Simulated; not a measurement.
# Calculated with an electronic-structure code: MnBi$_{2}$Te$_{4}$, settings compared

Launch command:

```bash
dft run input.yaml --threads 1 --pin off --max-ram 2560MiB --backend cpu --events-out ev --progress --plain --runs-dir out
```

input.yaml:

```yaml
crystal:
  lattice:
    - [2.190557, 3.794151, 0.0]
    - [-2.190557, 3.794151, 0.0]
    - [0.0, -2.529434, 13.785964]
  atoms:
    - { symbol: Mn, position: [0.0, 0.0, 0.0] }
    - { symbol: Bi, position: [0.4249, 0.4249, 0.2747] }
    - { symbol: Bi, position: [0.5751, 0.5751, 0.7253] }
    - { symbol: Te, position: [0.1333, 0.1333, 0.3999] }
    - { symbol: Te, position: [0.8667, 0.8667, 0.6001] }
    - { symbol: Te, position: [0.2944, 0.2944, 0.8832] }
    - { symbol: Te, position: [0.7056, 0.7056, 0.1168] }
  symmetry: { tolerance: 0.0003 }
kpoints:
  mp_grid: { grid: [5, 5, 5], shift: [0, 0, 0] }
magnetization:
  spin_polarized: false
scf:
  occupations: { method: fermi_dirac, width: 0.1291 }
hamiltonian:
  pseudopotentials: { kind: paw }
  xc: r2scan
basis:
  ecutwfc: 500
output:
  forces: true
  stress: true
  eigenvalues: true
```

Origin of the cell: a database entry, scaled a little.

Output of this run (shortened):

```
SCF iter   1: F=—  HF=-56703.938905 eV  Δρ=1.06e-2  dr2=2.34e-1  dr2_τ=6.99e-2
SCF iter   2: F=—  HF=-56704.088240 eV  Δρ=5.33e-3  dr2=1.10e-1  dr2_τ=1.23e-3
SCF iter   3: F=—  HF=-56704.079040 eV  Δρ=2.84e-3  dr2=5.05e-2  dr2_τ=6.01e-4
SCF iter   4: F=—  HF=-56704.074613 eV  Δρ=1.50e-3  dr2=3.89e-2  dr2_τ=1.30e-4
SCF iter   5: F=—  HF=-56704.072231 eV  Δρ=4.41e-4  dr2=1.29e-3  dr2_τ=1.22e-5
SCF iter   6: F=—  HF=-56704.072278 eV  Δρ=2.10e-4  dr2=2.25e-4  dr2_τ=2.02e-6
SCF iter   7: F=—  HF=-56704.072315 eV  Δρ=1.57e-4  dr2=1.86e-5  dr2_τ=6.66e-7
SCF iter   8: F=—  HF=-56704.072449 eV  Δρ=4.02e-5  dr2=1.70e-6  dr2_τ=4.93e-8
SCF iter   9: F=—  HF=-56704.072449 eV  Δρ=2.16e-5  dr2=2.25e-7  dr2_τ=7.89e-9
SCF iter  10: F=-56704.072450 eV  HF=-56704.072450 eV  Δρ=9.14e-6  dr2=8.31e-8  dr2_τ=1.61e-9
SCF 1 converged in 10 iterations: F = -56704.072450 eV  dr2 = 8.31e-8
SCF converged after 10 iterations
Free energy (F): -56704.072450 eV
Harris-Foulkes:  -56704.072450 eV  (|F-HF|=2.63e-8)
Internal energy: -56703.731800 eV  (E = F + TS)
E sigma→0 (E₀):  -56703.902125 eV
Entropy (-TS):   -0.340650 eV (-48.664 meV/atom)
Fermi energy:    9.053336 eV
--- Per-component energies (eV) ---
  E_band       = -1687.167734
  E_kinetic    = 1619.603065
  E_local      = -11106.770481  (includes V_loc(G=0)·N_el)
  E_nonlocal   = 134.445548
  E_hartree    = 5499.828070
  E_xc         = -846.457304
  E_vxc        = -911.874278  (∫ρ·V_xc dr)
  E_paw        = -41438.313160  (= ΣΔE_a)
  E_vpaw       = -2481.146065  (= ΣTr[D̂ρ^β])
  E_aug_tail   = -0.000724  (compensation charges beyond the density's cutoff)
  E_vtau       = 58.929294  (kinetic-family band-sum trace: ∫τ·v_τ [+ j·A + Jᵃ·Aᵃ] dr)
  E_ewald      = -10568.674286
  E_core_change = 2.607473  (= ΣΔE_core)
  E_smearing   = -0.340650  (= −TS)
  Σ components = -56704.072450   (vs F -56704.072450, Δ=0.00e0)
--- Forces (eV/Å), atoms counted from 1 ---
  atom   1  Mn     0.000000    -0.000000     0.000000
  atom   2  Bi     0.000000    -0.000000    -0.185373
  atom   3  Bi    -0.000000     0.000000     0.185373
  atom   4  Te     0.000000    -0.000000    -0.288804
  atom   5  Te    -0.000000     0.000000     0.288804
  atom   6  Te     0.000000     0.000000     1.144347
  atom   7  Te     0.000000    -0.000000    -1.144347
  max |Σ_I F_I| component: 9.83e-18 eV/Å
--- Stress (GPa, compression-positive) ---
       -3.850999      -0.000000      -0.000000
       -0.000000      -3.850999       0.000000
       -0.000000       0.000000      -3.703549
  P = ⅓ Tr σ = -3.8018 GPa (-38.018 kbar)
```

The same input was run again with these changes:

1. `hamiltonian.pseudopotentials` { kind: paw } → { kind: paw, source: jth }; `kpoints.mp_grid.shift` [0, 0, 0] → [0.5, 0.5, 0.5]
2. `basis.ecutwfc` 500 → "14.7 Ry"
3. `scf.occupations.width` 0.1291 → default; `scf.occupations.method` fermi_dirac → tetrahedron; `basis.ecutwfc` 500 → "400 eV"

| run | end | SCF iterations | P (GPa) | max force component (eV/Å) | moment (μB) | ΔE(σ→0) (meV/atom) |
| --- | --- | --- | --- | --- | --- | --- |
| base | converged | 10 | -3.80 | 1.144 | – | 0 |
| 1 | converged | 22 | -3.73 | 1.112 | – | – |
| 2 | converged | 12 | -2.15 | 0.529 | – | 8474.70 |
| 3 | converged | 23 | -3.84 | 1.144 | – | 13.97 |

Energies are compared only where functional, datasets, charge and starting cell are the same.

Not properties of the system: run 2 (too coarse or loose: `basis.ecutwfc` = "14.7 Ry").

Caveats of the base run: no spin polarisation, so a magnetic state may lie lower; no spin-orbit coupling, though heavy elements are present; the k mesh is coarse if the cell is a metal.

Run 1: the cutoff lies below the datasets' advice; the k mesh keeps only part of the crystal's symmetry.
Run 2: the cutoff lies below the datasets' advice.
Run 3: forces and stress under tetrahedra may miss the slope of the energy; the cutoff lies below the datasets' advice.

Time of the base run: 39 s on 1 thread of Intel(R) Xeon(R) Platinum 8259CL CPU @ 2.50GHz (Skylake/Cascade Lake), with other jobs on the host, peak memory 1.1 GiB, from the program's own first density.
